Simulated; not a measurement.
A relaxation computed with an electronic-structure code, from input to last step.

```yaml
crystal:
  lattice:
    - [3.1682734786, 3.1682734786, 4.4631407452]
    - [3.1682734786, -3.1682734786, -4.4631407452]
    - [-3.1682734786, 3.1682734786, -4.4631407452]
  atoms:
    - { symbol: Al, position: [0.5, 0.5, 0.5] }
    - { symbol: Al, position: [0.5, 0.0, 0.0] }
    - { symbol: Al, position: [0.0, 0.0, 0.5] }
    - { symbol: Al, position: [0.0, 0.5, 0.0] }
    - { symbol: Ge, position: [0.5, 0.5, 0.0] }
    - { symbol: Ga, position: [0.5, 0.0, 0.5] }
    - { symbol: Ga, position: [0.0, 0.5, 0.5] }
    - { symbol: "N", position: [0.25, 0.3808625417, 0.1308625417] }
    - { symbol: "N", position: [0.25, 0.8808625417, 0.6308625417] }
    - { symbol: "N", position: [0.75, 0.8808625417, 0.1308625417] }
    - { symbol: "N", position: [0.75, 0.3808625417, 0.6308625417] }
    - { symbol: "N", position: [0.75, 0.8691374583, 0.6191374583] }
    - { symbol: "N", position: [0.75, 0.3691374583, 0.1191374583] }
    - { symbol: "N", position: [0.25, 0.3691374583, 0.6191374583] }
    - { symbol: "N", position: [0.25, 0.8691374583, 0.1191374583] }
basis:
  ecutwfc: 420
  xc_grid: 2
kpoints:
  mp_grid: { grid: [3, 3, 3], shift: [0.0, 0.0, 0.0] }
hamiltonian:
  xc: pbe
scf:
  occupations: { method: gaussian, width: 0.02 }
output:
  forces: true
  stress: false
  eigenvalues: true
  write_density: true
  write_potential: true
  elf: true
  volumetric_format: npy
relax:
  adjacent_minimum: "off"
  f_tol: 0.02
  max_steps: 60
```

```bash
dft run input.yaml --threads 4 --pin off --max-ram 10240MiB --backend cpu --events-out ev --progress --plain --runs-dir out
```

Method: DFT PBE, scalar-relativistic, plane waves, PAW.

The cell holds a point defect: Ge on a Ga site beside a Ga vacancy, neutral.

Of 5 frames 5 are shown, positions in Å and forces in eV/Å; the SCF threshold varies from step to step.

```xyz
15
Lattice="3.1683 3.1683 4.4631 3.1683 -3.1683 -4.4631 -3.1683 3.1683 -4.4631" Properties=species:S:1:pos:R:3:forces:R:3 pbc="T T T" step=1 free_energy_over_end_meV_per_atom=30.33
Al    1.5841    1.5841   -2.2316    0.4530    0.3359    0.3038
Al    1.5841    1.5841    2.2316   -0.4530   -0.3359    0.3038
Al   -1.5841    1.5841   -2.2316   -0.4530    0.3359    0.3038
Al    1.5841   -1.5841   -2.2316    0.4530   -0.3359    0.3038
Ge    3.1683    0.0000    0.0000    0.0000    0.0000   -1.0156
Ga    0.0000    3.1683    0.0000    0.0000    0.0000   -0.0530
Ga    0.0000    0.0000   -4.4631    0.0000    0.0000   -0.8577
N     1.5841    0.0000   -1.1681    1.5113    0.0000    0.1230
N     1.5841    0.0000   -5.6313    0.0166    0.0000    0.0497
N     4.7524    0.0000   -1.1681   -1.5113    0.0000    0.1230
N     1.5841    3.1683   -1.1681   -0.0166    0.0000    0.0497
N     3.1683    1.5841   -3.2950    0.0000   -0.9323    0.7431
N     3.1683    1.5841    1.1681    0.0000   -0.7754   -0.5606
N     0.0000    1.5841   -3.2950    0.0000    0.7754   -0.5606
N     3.1683   -1.5841   -3.2950    0.0000    0.9323    0.7431
15
Lattice="3.1683 3.1683 4.4631 3.1683 -3.1683 -4.4631 -3.1683 3.1683 -4.4631" Properties=species:S:1:pos:R:3:forces:R:3 pbc="T T T" step=2 free_energy_over_end_meV_per_atom=5.40
Al    1.5741    1.6024   -2.2232    0.4156   -0.0214    0.0666
Al    1.5942    1.5658    2.2400   -0.4156    0.0214    0.0666
Al   -1.5741    1.6024   -2.2232   -0.4156   -0.0214    0.0666
Al    1.5741   -1.6024   -2.2232    0.4156    0.0214    0.0666
Ge    3.1683    0.0000   -0.0392    0.0000    0.0000   -0.6595
Ga    0.0000    3.1683    0.0064    0.0000    0.0000    0.3065
Ga    0.0000    0.0000   -4.4810    0.0000    0.0000   -0.3324
N     1.6497    0.0000   -1.2046    0.5490    0.0000    0.1344
N     1.5914    0.0000   -5.6171    0.0334    0.0000   -0.0543
N     4.6869    0.0000   -1.2046   -0.5490    0.0000    0.1344
N     1.5769    3.1683   -1.1540   -0.0334    0.0000   -0.0543
N     3.1683    1.5207   -3.2357    0.0000   -0.2838    0.3844
N     3.1683    1.5559    1.1396    0.0000   -0.3870   -0.2552
N     0.0000    1.6123   -3.3236    0.0000    0.3870   -0.2552
N     3.1683   -1.5207   -3.2357    0.0000    0.2838    0.3844
15
Lattice="3.1683 3.1683 4.4631 3.1683 -3.1683 -4.4631 -3.1683 3.1683 -4.4631" Properties=species:S:1:pos:R:3:forces:R:3 pbc="T T T" step=3 free_energy_over_end_meV_per_atom=0.25
Al    1.5749    1.6072   -2.2192   -0.0251    0.0608   -0.0652
Al    1.5934    1.5610    2.2440    0.0251   -0.0608   -0.0652
Al   -1.5749    1.6072   -2.2192    0.0251    0.0608   -0.0652
Al    1.5749   -1.6072   -2.2192   -0.0251   -0.0608   -0.0652
Ge    3.1683    0.0000   -0.0932    0.0000    0.0000    0.3166
Ga    0.0000    3.1683    0.0432    0.0000    0.0000    0.0029
Ga    0.0000    0.0000   -4.4995    0.0000    0.0000    0.0295
N     1.6775    0.0000   -1.2241   -0.1248    0.0000   -0.0730
N     1.6060    0.0000   -5.6092   -0.0046    0.0000   -0.0040
N     4.6591    0.0000   -1.2241    0.1248    0.0000   -0.0730
N     1.5622    3.1683   -1.1460    0.0046    0.0000   -0.0040
N     3.1683    1.4918   -3.1859    0.0000    0.0435    0.0590
N     3.1683    1.5277    1.1112    0.0000    0.0367   -0.0260
N     0.0000    1.6406   -3.3519    0.0000   -0.0367   -0.0260
N     3.1683   -1.4918   -3.1859    0.0000   -0.0435    0.0590
15
Lattice="3.1683 3.1683 4.4631 3.1683 -3.1683 -4.4631 -3.1683 3.1683 -4.4631" Properties=species:S:1:pos:R:3:forces:R:3 pbc="T T T" step=4 free_energy_over_end_meV_per_atom=0.02
Al    1.5729    1.6102   -2.2215    0.0205    0.0011   -0.0075
Al    1.5954    1.5581    2.2417   -0.0205   -0.0011   -0.0075
Al   -1.5729    1.6102   -2.2215   -0.0205    0.0011   -0.0075
Al    1.5729   -1.6102   -2.2215    0.0205   -0.0011   -0.0075
Ge    3.1683    0.0000   -0.0857    0.0000    0.0000    0.0406
Ga    0.0000    3.1683    0.0478    0.0000    0.0000    0.0156
Ga    0.0000    0.0000   -4.5015    0.0000    0.0000   -0.0133
N     1.6742    0.0000   -1.2265   -0.0329    0.0000   -0.0207
N     1.6080    0.0000   -5.6085    0.0039    0.0000    0.0009
N     4.6624    0.0000   -1.2265    0.0329    0.0000   -0.0207
N     1.5603    3.1683   -1.1453   -0.0039    0.0000    0.0009
N     3.1683    1.4955   -3.1827    0.0000    0.0216    0.0219
N     3.1683    1.5305    1.1093    0.0000   -0.0082   -0.0079
N     0.0000    1.6378   -3.3538    0.0000    0.0082   -0.0079
N     3.1683   -1.4955   -3.1827    0.0000   -0.0216    0.0219
15
Lattice="3.1683 3.1683 4.4631 3.1683 -3.1683 -4.4631 -3.1683 3.1683 -4.4631" Properties=species:S:1:pos:R:3:forces:R:3 pbc="T T T" step=5 free_energy_over_end_meV_per_atom=0.00
Al    1.5722    1.6112   -2.2216   -0.0025    0.0070   -0.0072
Al    1.5961    1.5570    2.2416    0.0025   -0.0070   -0.0072
Al   -1.5722    1.6112   -2.2216    0.0025    0.0070   -0.0072
Al    1.5722   -1.6112   -2.2216   -0.0025   -0.0070   -0.0072
Ge    3.1683    0.0000   -0.0874    0.0000    0.0000    0.0110
Ga    0.0000    3.1683    0.0535    0.0000    0.0000   -0.0020
Ga    0.0000    0.0000   -4.5043    0.0000    0.0000    0.0102
N     1.6718    0.0000   -1.2292    0.0014    0.0000    0.0007
N     1.6105    0.0000   -5.6068   -0.0014    0.0000    0.0000
N     4.6648    0.0000   -1.2292   -0.0014    0.0000    0.0007
N     1.5577    3.1683   -1.1437    0.0014    0.0000    0.0000
N     3.1683    1.4988   -3.1794    0.0000   -0.0006   -0.0017
N     3.1683    1.5295    1.1066    0.0000    0.0020    0.0057
N     0.0000    1.6388   -3.3565    0.0000   -0.0020    0.0057
N     3.1683   -1.4988   -3.1794    0.0000    0.0006   -0.0017
```

The run took 17 s on 4 threads of Arm Neoverse V2, on a shared host, peak memory 0.6 GiB.